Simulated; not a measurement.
**Sc2Al: surface energy from slabs of several thicknesses**

Sc2Al, P6_3/mmc, a = 4.899 Å, c = 6.160 Å. The structure is a Materials Project entry; whether it is the stable form wasn't checked. The program: PBE, PAW, 420 eV, Γ-centred 9×9×1 mesh on 12 atoms, Gaussian smearing 0.10 eV; no spin polarisation. Slabs of the (001) face as cut, not relaxed, Sc on top and ScAl below, area A = 20.782 Å², with a dipole correction (the mesh named is the slab's). y is the slab's energy less N times the energy per atom of a separate bulk run.

```
atoms N  thickness (Å) y (eV)
      6            4.6   3.875
     12           10.8   3.900
     18           16.9   3.880
     24           23.1       ?
```

**Question.** Fit y = y0 + sN to the other rows, say what y0 and s mean, give the surface energy, and predict the missing y.

**Answer.** Means N = 12.00, y = 3.8850; Σ(ΔN)² = 72.00, ΣΔNΔy = 0.03000; the slope is their ratio. y = 3.880 + 0.0004167 N eV. The slope s = 0.4 meV per atom is what an added atom costs in the slab over the separate bulk run; it vanishes where both describe the same bulk and the faces no longer feel each other. The intercept gives γ = y0/(2A) = 3.880 × 16.02/(2 × 20.782) = 1.50 J/m², the mean of both faces, while y/(2A) row by row runs from 1.494 to 1.503 J/m². At N = 24 the line gives 3.890 eV. The run gave 3.877 eV, so the fit is 0.013 eV too high, within twice the rms miss on the fitted rows (0.011 eV): the form describes this series only roughly.

Wall times: PBE cell relaxation (6 atoms), 40 s on one thread of Intel Xeon 6975P-C (Granite Rapids); PBE single point (4 runs, 6 to 24 atoms), 17 s to 3 min each on one thread of Arm Neoverse V1. Launch command: `dft run input.yaml --threads 1 --pin off --max-ram 2560MiB --backend cpu --events-out ev --progress --plain --runs-dir out`. This isn't a like-for-like benchmark. The hosts were shared, and the program was a development build.
